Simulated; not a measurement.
NiPt:

```xyz
2
Lattice="2.7099 0.0000 0.0000 0.0000 2.7099 0.0000 0.0000 0.0000 3.5783" Properties=species:S:1:pos:R:3 pbc="T T T"
Pt    0.0000    0.0000    0.0000
Ni    1.3550    1.3550    1.7892
```

The cell comes from a database or a generator and needn't be the stable form of this composition.

Base run:

| Property | Result |
| --- | --- |
| Program | unnamed code |
| Functional | PBE |
| Potentials or basis | built-in PAW |
| Cutoff | 420 eV (not typed: the program's choice for these potentials) |
| k mesh | 8 × 8 × 6 |
| Occupations | fermi-dirac, width 0.05 eV |
| Spin | collinear spin, ferromagnetic start |
| Starting moments | [0.0, 0.8] μB |
| Fixed moment | 0.8 μB |

Its results: pressure 4.1 GPa; site moments Pt +0.25; Ni +0.58 μB.

Q: The run is repeated on the same cell with these changes: fixed moment from 0.8 μB to 1.2 μB; moments at the start from [0.0, 0.8] to [0.0, 1.2]. What comes out?

A: Pressure 5.1 GPa; site moments Pt +0.39; Ni +0.84 μB.

Caveats: the total moment is fixed, so each spin has its own Fermi level; the thresholds are loose for stress.

Run times: of two timed runs behind this (PBE single point; inputs of 2 atoms), the shorter took 2.8 s of wall time and the longer 3.4 s, on 2 threads of Intel Xeon Platinum 8259CL (Skylake/Cascade Lake). The hosts were shared, so the times are rough. The program was a development build.
